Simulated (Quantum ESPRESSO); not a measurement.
# TiClO under changes of volume

One of the cells (17.144 Å³/atom); the others are scaled copies at fixed shape and fractional positions:

```
Ti Cl O
1.0
     3.38000    0.00000    0.00000
     0.00000    3.79000    0.00000
     0.00000    0.00000    8.03000
Ti Cl O
2 2 2
Direct
  0.50000 0.00000 0.87800
  0.00000 0.50000 0.12200
  0.00000 0.00000 0.68000
  0.50000 0.50000 0.32000
  0.00000 0.00000 0.06500
  0.50000 0.50000 0.93500
```

| Quantity | Value |
| --- | --- |
| Program | Quantum ESPRESSO 7.5 |
| Functional | LDA |
| Potentials or basis | GBRV 1.5 LDA |
| Cutoff | 612 eV |
| Density cutoff | 4898 eV |
| k mesh | 8 × 7 × 4 |
| Occupations | fermi-dirac, width 0.05 eV |
| Spin | no spin polarisation |

```csv
volume (Å³/atom),energy over the lowest point (meV/atom),pressure (GPa)
16.116,?,?
16.459,0.00,-0.6
16.801,3.88,-3.0
17.144,12.61,-5.1
17.487,25.68,-7.1
17.830,42.62,-8.8
18.173,63.04,-10.3
```

What does the run at 16.116 Å³/atom give?

Energy over the lowest point 1.53 meV/atom; pressure 2.1 GPa.

Worked out: A Birch-Murnaghan fit of order 3 (a polynomial in V^(-2/3)) to the other rows has its minimum at 16.38 Å³/atom, just outside them, with B0 = V·E''(V) = 124 GPa and B' = 4.3 at fixed shape and positions, which overstates the stiffness. It gives 1.52 meV/atom at 16.116 Å³/atom, against the run's 1.53, and -dE/dV = 2.1 GPa, against 2.1.

Energies are extrapolated to zero smearing.

Timing: 7 timed runs behind this (LDA single point; inputs of 6 atoms) needed 2.3 to 2.5 min of wall time each (median 2.3 min), on 2 MPI ranks of Arm Neoverse N1. Launch command: `OMP_NUM_THREADS=1 mpirun -n 2 pw.x -nk 2 -in pw.in > pw.out`. The hosts were shared, so the times are rough.
